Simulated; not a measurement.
**AlP under changes of volume**

One of the cells (20.246 Å³/atom); the others are scaled copies at fixed shape and fractional positions:

```
P Al
1.0
     0.00000    2.72550    2.72550
     2.72550    0.00000    2.72550
     2.72550    2.72550    0.00000
P Al
1 1
Direct
  0.75000 0.75000 0.75000
  0.00000 0.00000 0.00000
```

```yaml
Program: an electronic-structure code
Functional: PBE
Potentials_or_basis: built-in PAW
Cutoff: "420 eV (not typed: the program's choice for these potentials)"
k_mesh: 8 × 8 × 8
Occupations: fermi-dirac, width 0.05 eV
Spin: no spin polarisation
```

| volume (Å³/atom) | energy over the lowest point (meV/atom) | pressure (GPa) | gap on the mesh (eV) |
| --- | --- | --- | --- |
| 19.031 | 49.43 | 9.3 | 1.44 |
| 19.436 | 28.99 | 6.9 | 1.49 |
| 19.841 | 14.35 | 4.7 | 1.53 |
| 20.246 | 4.97 | 2.7 | 1.57 |
| 20.651 | 0.33 | 1.0 | 1.61 |
| 21.056 | 0.00 | -0.7 | 1.65 |
| 21.461 | ? | ? | ? |

Question: What does the run at 21.461 Å³/atom give?

Answer: Energy over the lowest point 3.55 meV/atom; pressure -2.1 GPa; gap on the mesh 1.68 eV.

Worked out: A Birch-Murnaghan fit of order 3 (a polynomial in V^(-2/3)) to the other rows has its minimum at 20.88 Å³/atom with B0 = V·E''(V) = 83 GPa and B' = 4.1. It gives 3.56 meV/atom at 21.461 Å³/atom, against the run's 3.55, and -dE/dV = -2.1 GPa, against -2.1. A straight line through the other rows of the gap, of slope 2.05 eV per unit of ln V, extrapolates to 1.69 eV, against the run's 1.68.

Energies are extrapolated to zero smearing.

A mesh can miss the band edges.

Run times: 7 timed runs behind this (PBE single point; inputs of 2 atoms) took 0.84 to 0.91 s of wall time each (median 0.88 s), on one thread of Intel Xeon at 2.3 GHz. Launch command: `dft run input.yaml --threads 1 --pin off --max-ram 3584MiB --backend cpu --events-out ev --progress --plain --runs-dir out`. The hosts were shared, so the times are rough. The program was a development build.
